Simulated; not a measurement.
A plane-wave DFT run (scalar-relativistic PAW potentials unless the input names others): input and command.

```yaml
crystal:
  lattice:
    - [3.6481572915, 0.0, 0.0]
    - [-1.8240786457, 3.1593968914, 0.0]
    - [0.0, 0.0, 44.2705330929]
  atoms:
    - { symbol: S, position: [0.6666666667, 0.3333333333, 0.4013176084] }
    - { symbol: Zr, position: [0.0, 0.0, 0.4342657335] }
    - { symbol: S, position: [0.3333333333, 0.6666666667, 0.4671299554] }
    - { symbol: S, position: [0.6666666667, 0.3333333333, 0.5328784661] }
    - { symbol: Zr, position: [0.3333333333, 0.6666666667, 0.5657348163] }
    - { symbol: S, position: [0.0, 0.0, 0.5986734203] }
  periodic: [true, true, false]
basis:
  ecutwfc: 420
kpoints:
  mp_grid: { grid: [12, 12, 1] }
hamiltonian:
  xc: pbe
  dispersion: d3bj
scf:
  occupations: { method: methfessel_paxton, width: 0.005 }
  mixing: { algorithm: broyden, beta: 0.9, ndim: 4 }
output:
  forces: true
  eigenvalues: true
  stress: true
```

```bash
dft run input.yaml --threads 2 --pin off --max-ram 5120MiB --backend cpu --events-out ev --progress --plain --runs-dir out
```

Abridged log:
```
Pseudopotentials: kind: paw
Pseudopotential: S, paw, valence charge 6, recommended cutoff 420 eV (normal)
Pseudopotential: Zr, paw, valence charge 12, recommended cutoff 420 eV (normal)
Functional definition: PBE
Crystal: 6 atoms, lattice volume = 510.261 Å³
Basis set: ecut = 420 eV, 9819 PW (Γ), exchange–correlation on 50×50×600 points (8 copies of the dense FFT grid, shifted against one another)
Bands: 30, of which v1, the nominal top of the filled ones, is band 24 counted from 1 (23 counted from 0)
Symmetry: 6 space group operations
Space group: P3m1 (ITA 156), of the structure as read, at distance tolerance 8.0e-5 Å
k-points: 19 of 144 (time reversal used)
Initial density: superposition of atomic densities (neutral atoms: chi_scale 0, normalization atom), corrected by the library's trained network
Initial wavefunctions: pseudopotential atomic-orbital guess
Functional: x = pbe(κ = 0.804, μ = 0.21951497), c = pbe(β = 0.06672455)
SCF iter   1: F=—  HF=-11987.011794 eV  |F-HF|=—  |Δ(HF+E_count)|=         —  Δρ=8.42e-4  dr2=1.75e-2  ethr=1.77e-3  ⟨swp⟩=12.4  Hψ=3824  notcnv=0
SCF iter   2: F=—  HF=-11987.019819 eV  |F-HF|=—  |Δ(HF+E_count)|=   8.02e-3  S|Δr|=    0.00e0  Δρ=1.40e-3  dr2=8.84e-2  ethr=3.64e-5  ⟨swp⟩=4.4  Hψ=1518  notcnv=0  defer=36  κ⁻¹=1.0e0(r=1)
SCF iter   3: F=—  HF=-11987.010100 eV  |F-HF|=—  |Δ(HF+E_count)|=   9.72e-3  S|Δr|=    0.00e0  Δρ=1.97e-4  dr2=7.21e-4  ethr=3.64e-5  ⟨swp⟩=3.1  Hψ=942  notcnv=0  defer=36  κ⁻¹=4.3e-3(r=2)
SCF iter   4: F=—  HF=-11987.010121 eV  |F-HF|=—  |Δ(HF+E_count)|=   2.10e-5  S|Δr|=    0.00e0  Δρ=1.02e-4  dr2=1.44e-4  ethr=1.50e-6  ⟨swp⟩=3.7  Hψ=1305  notcnv=0  defer=36  κ⁻¹=1.1e-3(r=3)
SCF iter   5: F=—  HF=-11987.010102 eV  |F-HF|=—  |Δ(HF+E_count)|=   1.86e-5  S|Δr|=    0.00e0  Δρ=3.67e-5  dr2=2.29e-5  ethr=3.00e-7  ⟨swp⟩=2.9  Hψ=1064  notcnv=0  defer=36  κ⁻¹=1.6e-4(r=4)
SCF iter   6: F=—  HF=-11987.010056 eV  |F-HF|=—  |Δ(HF+E_count)|=   4.60e-5  S|Δr|=    0.00e0  Δρ=1.22e-5  dr2=5.23e-6  ethr=4.76e-8  ⟨swp⟩=2.6  Hψ=962  notcnv=0  defer=36  κ⁻¹=1.2e-4(r=4)
SCF iter   7: F=—  HF=-11987.010057 eV  |F-HF|=—  |Δ(HF+E_count)|=   3.99e-7  S|Δr|=    0.00e0  Δρ=1.22e-5  dr2=6.50e-6  ethr=1.09e-8  ⟨swp⟩=2.7  Hψ=927  notcnv=0  defer=36  κ⁻¹=3.4e-3(r=4)
SCF iter   8: F=-11987.010056 eV  HF=-11987.010056 eV  |F-HF|=4.71e-8  |Δ(HF+E_count)|=   7.23e-7  S|Δr|=    0.00e0  Δρ=1.82e-6  dr2=6.70e-8  ethr=2.08e-10  ⟨swp⟩=14.5  Hψ=3794  notcnv=0
SCF 1 converged in 8 iterations: F = -11987.010056 eV  dr2 = 6.70e-8
SCF converged after 8 iterations
Stability not checked: this state was not tested for a lower state beside it, because cold or Methfessel-Paxton smearing, or corrected tetrahedra, fill the levels in a way that the test cannot read (fill_not_monotonic; see scf.lower_state_search)
Free energy (F): -11987.010056 eV
Harris-Foulkes:  -11987.010056 eV  (|F-HF|=4.71e-8)
Internal energy: -11987.010056 eV  (E = F + TS)
E sigma→0 (E₀):  -11987.010056 eV
Fermi energy:    -5.863009 eV
Step filling:    the computed levels leave a gap of 1.0492 eV = 209.8 smearing widths at the electron count; against every level under it full and every level over it empty, smearing changes F+E_penalty+E_count by +0.00e0 meV and its σ→0 estimate by +0.00e0 meV
  E_disp       = -1.782327  (pairwise vdW)
--- Forces (eV/Å), atoms counted from 1 ---
  atom   1  S      0.00000000     0.00000000     0.00112893
  atom   2  Zr     0.00000000     0.00000000     0.00311015
  atom   3  S      0.00000000     0.00000000    -0.00012962
  atom   4  S      0.00000000     0.00000000     0.00058538
  atom   5  Zr     0.00000000     0.00000000    -0.00391509
  atom   6  S      0.00000000     0.00000000    -0.00075619
--- 2D stress c σ (N/m, compression-positive) ---
       -0.223359       0.000000       0.000000
        0.000000      -0.223359       0.000000
        0.000000       0.000000       0.000000
  P = ½ c Tr σ = -0.2234 N/m
```

Apart from outputs, empty bands and the relaxation, which only the reference makes, the input differs from a reference run on usual settings in scf.mixing.algorithm: not typed → "broyden"; scf.mixing.beta: not typed → 0.9; scf.mixing.ndim: not typed → 4; scf.occupations.method: "gaussian" → "methfessel_paxton"; scf.occupations.width: 0.02 → 0.005. The reference, at the same geometry, ended its own course with largest force 0.004 eV/Å, gap on the mesh 1.05 eV. This run converged in 8 SCF iterations with an energy at zero smearing within 0.01 meV/atom of the reference's, largest force 0.004 eV/Å, gap on the mesh 1.05 eV.

It took 14 s on 2 threads of Intel(R) Xeon(R) Platinum 8259CL CPU @ 2.50GHz (Skylake/Cascade Lake) (shared host), peak memory 0.75 GiB.